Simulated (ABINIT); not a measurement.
HRh: relaxation of cell and atoms with PBE

Crystal: HRh.

```xyz
2
Lattice="0.0000 2.0125 2.0125 2.0125 0.0000 2.0125 2.0125 2.0125 0.0000" Properties=species:S:1:pos:R:3 pbc="T T T"
Rh    0.0000    0.0000    0.0000
H     2.0125    2.0125    2.0125
```

The cell comes from a database or a generator and needn't be the stable form of this composition.

| Item | Value |
| --- | --- |
| Program | ABINIT 10.8.3 (patched build) |
| Task | relaxation of cell and atoms |
| Functional | PBE |
| Potentials or basis | PseudoDojo NC FR PBE v0.4 stringent |
| Cutoff | 1197 eV |
| k mesh | 8 × 8 × 8 |
| Occupations | fermi-dirac, width 0.05 eV |
| Spin | spin-orbit coupling, no magnetisation |
| Cell freedom (optcell) | 2 |
| Optimiser (ionmov) | 22 |
| Cutoff smearing ecutsm (Ha) | 0.5 |
| Force stop (Ha/bohr) | 2e-05 |

* Relaxed volume: 8.25 Å³/atom
* Relaxed cell: a = 2.858 Å, b = 2.858 Å, c = 2.858 Å, α = 60.00°, β = 60.00°, γ = 60.00°
* Space group after relaxing (to 0.05 Å): Fm-3m (No. 225)
* Energy gained by relaxing: 0.9 meV/atom
* Ionic steps: 4
* Pressure after relaxing: 0.0 GPa
* Band gap on the k mesh: none (metal or under the smearing width)

Step by step:
```
step  energy change (eV)  largest force (eV/Å)  pressure (GPa)  volume (Å³)
   1              0.0000                0.0000            2.96        16.30
   2             -0.0017                0.0000            0.81        16.45
   3             -0.0019                0.0000            0.02        16.51
   4             -0.0019                0.0000            0.00        16.51
```

Final structure:
```
CELL_PARAMETERS angstrom
0.00000 2.02092 2.02092
2.02092 0.00000 2.02092
2.02092 2.02092 0.00000
ATOMIC_POSITIONS crystal
Rh 0.00000 0.00000 0.00000
H 0.50000 0.50000 0.50000
```

Wall time 5.2 min on 1 thread of Arm Neoverse V2 (shared host), peak memory 0.11 GiB.
